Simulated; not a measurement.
# ZrO2: the cost of one run

Computed with an electronic-structure code (DFT PBEsol, scalar-relativistic, plane waves, PAW, unless a step's input says otherwise).

3 further runs of the same task are left out: 3 set aside as unsound or not needed. Runs told in other sessions of the task aren't counted.

## (1) The system as given

The structure is tetragonal, space group I4_1/amd (No. 141). The conventional cell has a = 3.999 Å, b = 3.999 Å, c = 10.651 Å, α = 90.00°, β = 90.00°, γ = 90.00°. Zr (site symmetry -4m2) has 6 O at 2.07 to 2.14 Å in its first shell of neighbours. O (site symmetry 2mm) has 3 Zr at 2.07 to 2.14 Å in its first shell of neighbours.

Coordinates:

```
CELL_PARAMETERS angstrom
-1.99931 1.99931 5.32571
1.99931 -1.99931 5.32571
1.99931 1.99931 -5.32571
ATOMIC_POSITIONS crystal
Zr 0.00000 0.00000 0.00000
Zr 0.75000 0.25000 0.50000
O 0.79864 0.79864 0.00000
O 0.20136 0.20136 0.00000
O 0.95136 0.45136 0.50000
O 0.54864 0.04864 0.50000
```

It goes back to an entry of the Materials Project, which need not be the stable form.

This cell was relaxed beforehand with the same method: volume 14.19 Å³/atom, gap on the mesh 3.90 eV.

## (2) The scan

The energy is mapped over a normal mode and a strain (zone-centre modes of the cell shown) (x along [1 0 0], y along [0 1 0], z along [0 0 1] of the conventional cell).

First coordinate, amplitude of mode 12 (454 cm⁻¹), largest displacement in the unstrained cell: 9 values from −0.127 Å. Second coordinate, strain +e along z and -e/2 along x and y: 7 values from −7.00 %.

Nothing else is relaxed (the pattern is fixed in fractional coordinates). Energies count from the relaxed high-symmetry cell. Points are written as (first, second).

The modes come from a phonon run on the reference cell, made beforehand.

The patterns, per unit of each coordinate (Å):

```
atom      x1     y1     z1
 Zr1  -0.140  0.000  0.000
 Zr2  -0.140  0.000  0.000
  O3   1.000  0.000  0.000
  O4  -0.201  0.000  0.000
  O5   1.000  0.000  0.000
  O6  -0.201  0.000  0.000
```

## (3) The run at (−0.095 Å, −7.00 %)

input.yaml

```yaml
crystal:
  lattice:
    - [-2.0692819093, 2.0692819093, 4.9529108669]
    - [2.0692819093, -2.0692819093, 4.9529108669]
    - [2.0692819093, 2.0692819093, -4.9529108669]
  atoms:
    - { symbol: Zr, position: [0.0, 0.0033378139, 0.0033378139] }
    - { symbol: Zr, position: [0.75, 0.2533378139, 0.5033378139] }
    - { symbol: O, position: [0.7986360274, 0.7748277682, -0.0238082592] }
    - { symbol: O, position: [0.2013639726, 0.2061407051, 0.0047767325] }
    - { symbol: O, position: [0.9513639726, 0.4275557134, 0.4761917408] }
    - { symbol: O, position: [0.5486360274, 0.0534127599, 0.5047767325] }
basis:
  ecutwfc: 520.0
kpoints:
  mp_grid: { grid: [8, 8, 8] }
hamiltonian:
  xc: pbesol
  pseudopotentials: { kind: paw, paw: { folder: soft_1 } }
scf:
  occupations: { method: gaussian, width: 0.05 }
output:
  forces: true
  stress: true
  eigenvalues: true
```

Command:

```sh
$ dft run input.yaml --threads 2 --pin off --max-ram 4096MiB --backend cpu --events-out ev --progress --plain --runs-dir out
```

**Question.** How long does this run take on 2 threads of Arm Neoverse N1, shared host, and how much memory does it need?

About 27 s, with a peak of 0.53 GiB.
